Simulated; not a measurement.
# ThAs: a single-point run

Wanted: a converged single-point run for ThAs, and a check of what comes out. The structure is shown as the input types it.

Method: DFT, PBE, all-electron PAW with datasets made for the crystal, scalar-relativistic.

## (1) The system as given

It takes space group Fm-3m (No. 225, cubic). The conventional cell has a = 6.089 Å, b = 6.089 Å, c = 6.089 Å, α = 90.00°, β = 90.00°, γ = 90.00°. Th (site symmetry m-3m) is surrounded by 6 As at 3.04 Å. As (site symmetry m-3m) is surrounded by 6 Th at 3.04 Å.

Structure file:

```xyz
2
Lattice="0.0000 3.0446 3.0446 3.0446 0.0000 3.0446 3.0446 3.0446 0.0000" Properties=species:S:1:pos:R:3 pbc="T T T"
Th    0.0000    0.0000    0.0000
As    3.0446    3.0446    3.0446
```

## (2) The run

File input.yaml:

```yaml
crystal:
  lattice:
    - [0.0, 3.0445638878, 3.0445638878]
    - [3.0445638878, 0.0, 3.0445638878]
    - [3.0445638878, 3.0445638878, 0.0]
  atoms:
    - { symbol: Th, position: [0.0, 0.0, 0.0] }
    - { symbol: As, position: [0.5, 0.5, 0.5] }
kpoints:
  mp_grid: { grid: [11, 11, 11] }
scf:
  occupations: { method: fermi_dirac, width: 0.08 }
  mixing: { algorithm: anderson, beta: 0.005, ndim: 1 }
  max_iter: 60
hamiltonian:
  xc: pbe
  pseudopotentials: { kind: all_electron, datasets: crystal }
output:
  forces: true
  stress: true
  eigenvalues: true
  efg: { contact_densities: true }
```

The run is started by

```console
$ dft run input.yaml --threads 1 --pin off --max-ram 2048MiB --backend cpu --events-out ev --progress --plain --runs-dir out
```

The log of the run:

```text
hamiltonian.pseudopotentials.datasets: crystal makes datasets for this crystal and solves the spheres of its atoms anew in each pass: cutoff 300.0 eV, the density's 1200.0 eV; for an error of 0.50 meV an atom under PBE, 1.0 meV for the cell; an energy difference from a run of another recipe may be off by several times the error for the cell, under r2SCAN by more, where some 0.1 meV an atom stays at smaller errors; As in spheres of 1.376 Å, 15 of its electrons in bands; Th in spheres of 1.376 Å, 12 of its electrons in bands
Th: output.efg is read without spin–orbit coupling, which moves field gradients at and beside such atoms by some per cent and up to a factor of two; PAW files take it under magnetization.noncollinear and magnetization.spin_orbit
Engine: dft
Pseudopotentials: kind: all_electron
Pseudopotential: Th, paw, valence charge 12, recommended cutoff 300 eV (normal), Koelling and Harmon's equation, gaussian nucleus
Pseudopotential: As, paw, valence charge 15, recommended cutoff 300 eV (normal), Koelling and Harmon's equation, gaussian nucleus
Functional definition: PBE
  parameter kappa = 0.804
  parameter beta = 0.06672455060314922
  exchange = pbe_x(kappa = kappa, mu = beta*pi^2/3)
  correlation = pbe_c(beta = beta)
Crystal: 2 atoms, lattice volume = 56.442 Å³
Basis set: ecut = 300 eV, 645 PW (Γ), exchange–correlation on 50×50×50 points (8 copies of the dense FFT grid, shifted against one another)
Bands: 18, of which v1, the nominal top of the filled ones, is band 14 counted from 1 (13 counted from 0)
Symmetry: 48 space group operations
Space group: Fm-3m (ITA 225), of the structure as read, at distance tolerance 3.8e-5 Å
k-points: 56 of 1331
Non-local potential: Th, projectors of the file, l = 0: 2, l = 1: 2, l = 2: 1, l = 3: 2
Non-local potential: As, projectors of the file, l = 0: 1, l = 1: 1, l = 2: 3
PAW form: soft (Blöchl's): semilocal exchange-correlation on the pseudo side does not see the compensation charge
PAW one-centre angular grid: Th, 590 points (default); XC on its mesh's 1799 points in the sphere
PAW one-centre angular grid: As, 590 points (default); XC on its mesh's 1909 points in the sphere
Initial density: superposition of atomic densities (neutral atoms: chi_scale 0, normalization atom)
Initial wavefunctions: pseudopotential atomic-orbital guess
Functional: x = pbe(κ = 0.804, μ = 0.2195149727645171), c = pbe(β = 0.06672455060314922)
iter 1 solved again at ethr=1.83e-2 eV; its pass at ethr=1.00e-1 eV (dr2=4.94e0 eV) is discarded
SCF iter   1: F=—  HF=-780830.934974 eV  |F-HF|=—  |Δ(HF+E_count)|=         —  Δρ=6.97e-2  dr2=4.75e0  ethr=1.83e-2  ⟨swp⟩=2.5  Hψ=5332  notcnv=0
preconditioner: auto → Kerker (q_TF=auto, 2.413 Å⁻¹)  [metal: Δε(μ)=0.086 eV  Ē_g=12.123 eV  σ=0.080 eV  W_gap=0.26  n_scr=14 (ndim 1)  ℏωp=19.1 eV  f_vac=0.000  D(μ)=1.09/eV (n_scr^D=8)]
SCF iter   2: F=—  HF=-780830.934312 eV  |F-HF|=—  |Δ(HF+E_count)|=   6.62e-4  Δρ=6.97e-2  dr2=4.76e0  ethr=1.76e-2  ⟨swp⟩=2.0  Hψ=2011  notcnv=0
SCF iter   3: F=—  HF=-780830.928610 eV  |F-HF|=—  |Δ(HF+E_count)|=   5.70e-3  Δρ=6.95e-2  dr2=4.73e0  ethr=1.76e-2  ⟨swp⟩=2.0  Hψ=1982  notcnv=0
SCF iter   4: F=—  HF=-780830.921490 eV  |F-HF|=—  |Δ(HF+E_count)|=   7.12e-3  Δρ=6.93e-2  dr2=4.71e0  ethr=1.75e-2  ⟨swp⟩=2.0  Hψ=1954  notcnv=0
SCF iter   5: F=—  HF=-780830.913884 eV  |F-HF|=—  |Δ(HF+E_count)|=   7.61e-3  Δρ=6.91e-2  dr2=4.68e0  ethr=1.74e-2  ⟨swp⟩=2.0  Hψ=1861  notcnv=0
SCF iter   6: F=—  HF=-780830.906103 eV  |F-HF|=—  |Δ(HF+E_count)|=   7.78e-3  Δρ=6.88e-2  dr2=4.65e0  ethr=1.73e-2  ⟨swp⟩=2.0  Hψ=1592  notcnv=0
SCF iter   7: F=—  HF=-780830.898265 eV  |F-HF|=—  |Δ(HF+E_count)|=   7.84e-3  Δρ=6.86e-2  dr2=4.62e0  ethr=1.72e-2  ⟨swp⟩=2.0  Hψ=1433  notcnv=0
SCF iter   8: F=—  HF=-780830.890413 eV  |F-HF|=—  |Δ(HF+E_count)|=   7.85e-3  Δρ=6.84e-2  dr2=4.59e0  ethr=1.71e-2  ⟨swp⟩=2.0  Hψ=1380  notcnv=0
SCF iter   9: F=—  HF=-780830.882577 eV  |F-HF|=—  |Δ(HF+E_count)|=   7.84e-3  Δρ=6.81e-2  dr2=4.56e0  ethr=1.70e-2  ⟨swp⟩=2.0  Hψ=1467  notcnv=0
[... 41 lines left out ...]
SCF iter  51: F=—  HF=-780830.573123 eV  |F-HF|=—  |Δ(HF+E_count)|=   6.85e-3  Δρ=5.76e-2  dr2=3.28e0  ethr=1.23e-2  ⟨swp⟩=2.0  Hψ=1547  notcnv=0
SCF iter  52: F=—  HF=-780830.566297 eV  |F-HF|=—  |Δ(HF+E_count)|=   6.83e-3  Δρ=5.74e-2  dr2=3.26e0  ethr=1.22e-2  ⟨swp⟩=2.0  Hψ=1560  notcnv=0
SCF iter  53: F=—  HF=-780830.559498 eV  |F-HF|=—  |Δ(HF+E_count)|=   6.80e-3  Δρ=5.71e-2  dr2=3.23e0  ethr=1.21e-2  ⟨swp⟩=2.0  Hψ=1553  notcnv=0
SCF iter  54: F=—  HF=-780830.552725 eV  |F-HF|=—  |Δ(HF+E_count)|=   6.77e-3  Δρ=5.69e-2  dr2=3.21e0  ethr=1.20e-2  ⟨swp⟩=2.0  Hψ=1535  notcnv=0
SCF iter  55: F=—  HF=-780830.545981 eV  |F-HF|=—  |Δ(HF+E_count)|=   6.74e-3  Δρ=5.67e-2  dr2=3.18e0  ethr=1.19e-2  ⟨swp⟩=2.0  Hψ=1548  notcnv=0
SCF iter  56: F=—  HF=-780830.539264 eV  |F-HF|=—  |Δ(HF+E_count)|=   6.72e-3  Δρ=5.64e-2  dr2=3.16e0  ethr=1.18e-2  ⟨swp⟩=2.0  Hψ=1539  notcnv=0
SCF iter  57: F=—  HF=-780830.532574 eV  |F-HF|=—  |Δ(HF+E_count)|=   6.69e-3  Δρ=5.62e-2  dr2=3.13e0  ethr=1.17e-2  ⟨swp⟩=2.0  Hψ=1552  notcnv=0
SCF iter  58: F=—  HF=-780830.525913 eV  |F-HF|=—  |Δ(HF+E_count)|=   6.66e-3  Δρ=5.60e-2  dr2=3.11e0  ethr=1.16e-2  ⟨swp⟩=2.0  Hψ=1564  notcnv=0
SCF iter  59: F=—  HF=-780830.519280 eV  |F-HF|=—  |Δ(HF+E_count)|=   6.63e-3  Δρ=5.58e-2  dr2=3.08e0  ethr=1.15e-2  ⟨swp⟩=2.0  Hψ=1557  notcnv=0
SCF iter  60: F=—  HF=-780830.512674 eV  |F-HF|=—  |Δ(HF+E_count)|=   6.61e-3  Δρ=5.55e-2  dr2=3.06e0  ethr=1.14e-2  ⟨swp⟩=2.0  Hψ=1562  notcnv=0
Error: did not converge after 60 iterations: dr2 = 3.06e0 (threshold 6.25e-8), under the density mixer `anderson`; raise `scf.max_iter`, which need not help a stalled SCF, or adjust the mixing (`scf.mixing`) or, under a smearing, its width (`scf.occupations.width`, in either direction: another width is another result); this SCF holds its density and magnetisation to the symmetry operations that it keeps, and cannot end on a state that breaks one of them: if the state sought breaks one, re-run with `crystal.symmetry.detect: false`, without `crystal.symmetry.time_reversal: true`, on a non-collinear deck whose state breaks time reversal, with `crystal.symmetry.time_reversal: false` beside it (there exact exchange or a DFT+U term alone can polarise the run; a magnetic state wants starting moments), where the deck allows it (that run may end on another state, and need not converge either); this run sums exchange and correlation on more points than the dense box has (`basis.xc_grid`), where a deck that converges on the dense box may not converge: try another level (where the key is left out runs that use forces, runs that use the stress, dielectric runs by a finite field, finite-displacement phonons, runs of phonons.displacement_patterns under a GGA or a meta-GGA, phonons by method: dfpt, dielectric runs by the response, runs on support functions, runs on PAW files under a meta-GGA or a hybrid on one, runs at kind: all_electron or under a hybrid on a GGA, runs under a text's formulas of a gradient, and runs on PAW files that evaluate rPW86 or Becke's exchange or LYP's correlation can take a finer level, which can go by the root key accuracy; a number is taken as typed), or, where it is served, `1`, the dense box, on which forces and the stress change with where the atoms sit on the grid; a lower level also moves a field's Born charges, by the response (dielectric, § Limitations, in the input reference) or by a finite field; under a meta-GGA, try another mixer (`scf.mixing.algorithm: broyden`); mind that the stability of the state on which such a run converges can go unchecked at the default of `scf.lower_state_search`; see `basis.xc_grid`, Limitations
```

Wall time 11 s (1 thread of AMD EPYC 9R45 (Zen 5), shared host); peak memory 0.49 GiB.

Residual by cycle. The quantity is the density residual dr2, in eV.

```csv
cycle,residual
1,4.75
6,4.65
12,4.46
17,4.29
22,4.12
28,3.93
33,3.78
39,3.61
44,3.47
49,3.34
55,3.18
60,3.06
```

## (3) Diagnosis

The SCF did not converge in 60 cycles. The density residual dr2 creeps down, from 4.75 to 3.06 eV (threshold 6.2e-8), too slowly to finish within the cap. At the rate of its last cycles it would need about 2200 more. Its numbers are not properties of the system.

The suspect setting: scf.mixing.algorithm is anderson; scf.mixing.beta is 0.005; scf.mixing.ndim is 1. The mixing step is so small that the density hardly moves per cycle. Several mixing settings were changed at once, so this run can't tell how much each is to blame.

The cure: delete scf.mixing.algorithm, scf.mixing.beta and scf.mixing.ndim (the default then holds).

## (4) Again, with the input mended

Besides the cure, the input differs in scf.max_iter.

input.yaml, as its differences from that of step 2:

```diff
@@ -12,4 +12,2 @@
   occupations: { method: fermi_dirac, width: 0.08 }
-  mixing: { algorithm: anderson, beta: 0.005, ndim: 1 }
-  max_iter: 60
 hamiltonian:
```

The run is started by

```console
$ dft run input.yaml --threads 1 --pin off --max-ram 2048MiB --backend cpu --events-out ev --progress --plain --runs-dir out
```

Excerpt of the output:

```text
[...]
Basis set: ecut = 300 eV, 645 PW (Γ), exchange–correlation on 50×50×50 points (8 copies of the dense FFT grid, shifted against one another)
[...]
k-points: 56 of 1331
[...]
SCF iter   1: F=—  HF=-780830.934974 eV  |F-HF|=—  |Δ(HF+E_count)|=         —  Δρ=6.97e-2  dr2=4.75e0  ethr=1.83e-2  ⟨swp⟩=2.5  Hψ=5332  notcnv=0
preconditioner: auto → Kerker (q_TF=auto, 2.413 Å⁻¹)  [metal: Δε(μ)=0.086 eV  Ē_g=12.123 eV  σ=0.080 eV  W_gap=0.26  n_scr=14 (ndim 8)  ℏωp=19.1 eV  f_vac=0.000  D(μ)=1.09/eV (n_scr^D=8)]
SCF iter   2: F=—  HF=-780830.186313 eV  |F-HF|=—  |Δ(HF+E_count)|=   7.49e-1  Δρ=4.43e-2  dr2=1.98e0  ethr=1.76e-2  ⟨swp⟩=3.3  Hψ=2105  notcnv=0  defer=13
[...]
SCF iter   9: F=—  HF=-780829.499802 eV  |F-HF|=—  |Δ(HF+E_count)|=   5.12e-7  Δρ=1.42e-5  dr2=1.06e-7  ethr=1.11e-8  ⟨swp⟩=4.8  Hψ=2456  notcnv=0  defer=2
SCF iter  10: F=-780829.499802 eV  HF=-780829.499802 eV  |F-HF|=1.35e-8  |Δ(HF+E_count)|=   3.14e-8  Δρ=4.55e-6  dr2=1.42e-8  ethr=3.93e-10  ⟨swp⟩=5.2  Hψ=2723  notcnv=0  defer=1
[...]
SCF converged after 10 iterations
Free energy (F): -780829.499802 eV
[...]
E sigma→0 (E₀):  -780829.484905 eV
[...]
Fermi energy:    16.372077 eV
[...]
  P = ⅓ Tr σ = -3.5009 GPa (-35.009 kbar)
[...]
```

It took 7 s on 1 thread of AMD EPYC 9R45 (Zen 5), shared host; peak memory 0.64 GiB.

Both runs on one scale. The quantity is the density residual dr2, in eV.

```csv
cycle,first try,second try
1,4.75,4.75
6,4.65,1.4e-4
12,4.46,-
17,4.29,-
22,4.12,-
28,3.93,-
33,3.78,-
39,3.61,-
44,3.47,-
49,3.34,-
55,3.18,-
60,3.06,-
```

## (5) What came out

| quantity | value |
| --- | --- |
| first try | not converged, 60 SCF cycles |
| cause | mixing too weak |
| second try | converged, 10 SCF cycles |
| total energy | -780829.4998 eV |
| pressure | -3.50 GPa |
| gap on the mesh | none (metal on this mesh) |
| largest force | 0.000 eV/Å |

The second try converges in 10 SCF cycles.
